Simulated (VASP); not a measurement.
# K2Se (Fm-3m) in VASP: further runs, part 2 of 2

VASP 6.6.1.

## Step 3: Relaxation of cell and atoms, r2SCAN

File POSCAR:

```
K2Se
1.0
    0.0000000000      3.8359560000      3.8359560000
    3.8359560000      0.0000000000      3.8359560000
    3.8359560000      3.8359560000      0.0000000000
K Se
2 1
Direct
    0.2500000000      0.2500000000      0.2500000000
    0.7500000000      0.7500000000      0.7500000000
    0.0000000000      0.0000000000      0.0000000000
```

File INCAR.step1:

```
PREC = Accurate ; ENCUT = 600
ISMEAR = 0 ; SIGMA = 0.02
LREAL = F ; LASPH = T
NELM = 100 ; GGA = PE
ALGO = Normal ; EDIFF = 1E-4
LWAVE = T ; LCHARG = F
```

File INCAR.step2:

```
PREC = Accurate ; ENCUT = 600
EDIFF = 1E-6 ; ISMEAR = 0
SIGMA = 0.02 ; LREAL = F
LASPH = T ; NELM = 100
ALGO = Normal ; ISIF = 3
LWAVE = F ; LCHARG = F
METAGGA = R2SCAN ; LMIXTAU = T
IBRION = 2 ; NSW = 70
EDIFFG = -0.02 ; ISTART = 1
```

File KPOINTS:

```
Automatic mesh
0
Gamma
  6 6 6
```

Potentials or basis: VASP PAW PBE potentials, release 64 (K_sv, Se).

Started as:

```
cat potpaw_PBE.64/K_sv/POTCAR potpaw_PBE.64/Se/POTCAR > POTCAR
cp INCAR.step1 INCAR
mpirun -np 1 vasp_std > vasp.out
cp INCAR.step2 INCAR
mpirun -np 1 vasp_std > vasp.out
```

OUTCAR:

```text
PREC = Accurate
   ENCUT = 600
   EDIFF = 1E-6
   ISMEAR = 0
   LREAL = F
   LASPH = T
   NELM = 100
   ISIF = 3
   METAGGA = R2SCAN
   IBRION = 2
   NSW = 70
   EDIFFG = -0.02
   ISTART = 1

 ion  position               nearest neighbor table
   1  0.250  0.250  0.250-
   2  0.750  0.750  0.750-
   3  0.000  0.000  0.000-

  LATTYP: Found a face centered cubic cell.
[... 536 lines left out ...]

  FORCE on cell =-STRESS in cart. coord.  units (eV):
  Direction    XX          YY          ZZ          XY          YZ          ZX
  --------------------------------------------------------------------------------------
  -------------------------------------------------------------------------------------
  Total        0.0264531      0.0264531      0.0264531      0.0000000      0.0000000      0.0000000
  in kB        0.3741608      0.3741608      0.3741608      0.0000000      0.0000000      0.0000000
  external PRESSURE =       0.3741608 kB  Pullay stress =       0.0000000 kB

 VOLUME and BASIS-vectors are now :
 -----------------------------------------------------------------------------
  energy-cutoff  :      600.00
  volume of cell :      113.27
      direct lattice vectors                 reciprocal lattice vectors
     0.000000000  3.840308620  3.840308620    -0.130197869  0.130197869  0.130197869
     3.840308620  0.000000000  3.840308620     0.130197869 -0.130197869  0.130197869
     3.840308620  3.840308620  0.000000000     0.130197869  0.130197869 -0.130197869

 POSITION                                       TOTAL-FORCE (eV/Angst)
 -----------------------------------------------------------------------------------
      1.92015      1.92015      1.92015         0.000000      0.000000      0.000000
      5.76046      5.76046      5.76046        -0.000000      0.000000     -0.000000
      3.84031      7.68062      3.84031        -0.000000     -0.000000      0.000000
 -----------------------------------------------------------------------------------
    total drift:                               -0.000000     -0.000000      0.000000

  FREE ENERGIE OF THE ION-ELECTRON SYSTEM (eV)
  ---------------------------------------------------
  free  energy   TOTEN  =       -30.2302870500 eV

  energy  without entropy=      -30.2302870500  energy(sigma->0) =      -30.23028705

 reached required accuracy - stopping structural energy minimisation
```

OSZICAR.step1:

```text
N       E                     dE             d eps       ncg     rms          rms(c)
DAV:   1     0.168086517454E+03    0.16809E+03   -0.11922E+04   512   0.145E+03
DAV:   2     0.391937978663E+01   -0.16417E+03   -0.16062E+03   544   0.350E+02
DAV:   3    -0.960563709419E+01   -0.13525E+02   -0.13475E+02   960   0.809E+01
DAV:   4    -0.994858503660E+01   -0.34295E+00   -0.34284E+00   720   0.120E+01
DAV:   5    -0.996488333292E+01   -0.16298E-01   -0.16298E-01   864   0.152E+00    0.483E+00
DAV:   6    -0.898482343623E+01    0.98006E+00   -0.25299E+00   664   0.655E+00    0.394E+00
DAV:   7    -0.888884170270E+01    0.95982E-01   -0.10365E+00   656   0.351E+00    0.254E+00
DAV:   8    -0.891740758824E+01   -0.28566E-01   -0.22995E-01   544   0.215E+00    0.728E-01
DAV:   9    -0.890708869848E+01    0.10319E-01   -0.58928E-02   672   0.789E-01    0.307E-01
DAV:  10    -0.891110958110E+01   -0.40209E-02   -0.72357E-03   512   0.380E-01    0.582E-02
DAV:  11    -0.891145400696E+01   -0.34443E-03   -0.12144E-03   584   0.116E-01    0.420E-02
DAV:  12    -0.891160048415E+01   -0.14648E-03   -0.39706E-04   392   0.818E-02    0.195E-02
DAV:  13    -0.891160202845E+01   -0.15443E-05   -0.65831E-06   560   0.188E-02
   1 F= -.89116020E+01 E0= -.89116020E+01  d E =-.241265E-39
```

Run time: 4.6 min. Hardware: 1 thread of AMD EPYC 9R45 (Zen 5), shared host; peak memory 0.33 GiB.

What came out:

- Free energy: -30.2303 eV
- Relaxed volume: 37.76 Å³/atom
- Relaxed cell: a = 5.431 Å, b = 5.431 Å, c = 5.431 Å, α = 60.00°, β = 60.00°, γ = 60.00°
- Space group after relaxing (to 0.1 Å): Fm-3m (No. 225)
- Energy gained by relaxing: 0.1 meV/atom
- Ionic steps: 2
- Pressure after relaxing: 0.0 GPa
- Band gap on the k mesh: 2.55 eV (least direct gap 2.68 eV)

The path:
```tsv
step	energy change (eV)	largest force (eV/Å)	pressure (GPa)	volume (Å³)
1	0.0000	0.0000	0.10	112.89
2	-0.0002	0.0000	0.04	113.27
```

Final structure:
```cif
data_structure
_symmetry_space_group_name_H-M 'P 1'
_symmetry_Int_Tables_number 1
_cell_length_a 5.4310
_cell_length_b 5.4310
_cell_length_c 5.4310
_cell_angle_alpha 60.000
_cell_angle_beta 60.000
_cell_angle_gamma 60.000
_cell_volume 113.27
loop_
_atom_site_label
_atom_site_type_symbol
_atom_site_fract_x
_atom_site_fract_y
_atom_site_fract_z
_atom_site_occupancy
K1 K 0.25000 0.25000 0.25000 1
K2 K 0.75000 0.75000 0.75000 1
Se1 Se 0.00000 0.00000 0.00000 1
```

Caveat: the PAW data sets were made with another functional, which shifts forces and pressure a little. A k mesh can miss the band edges.
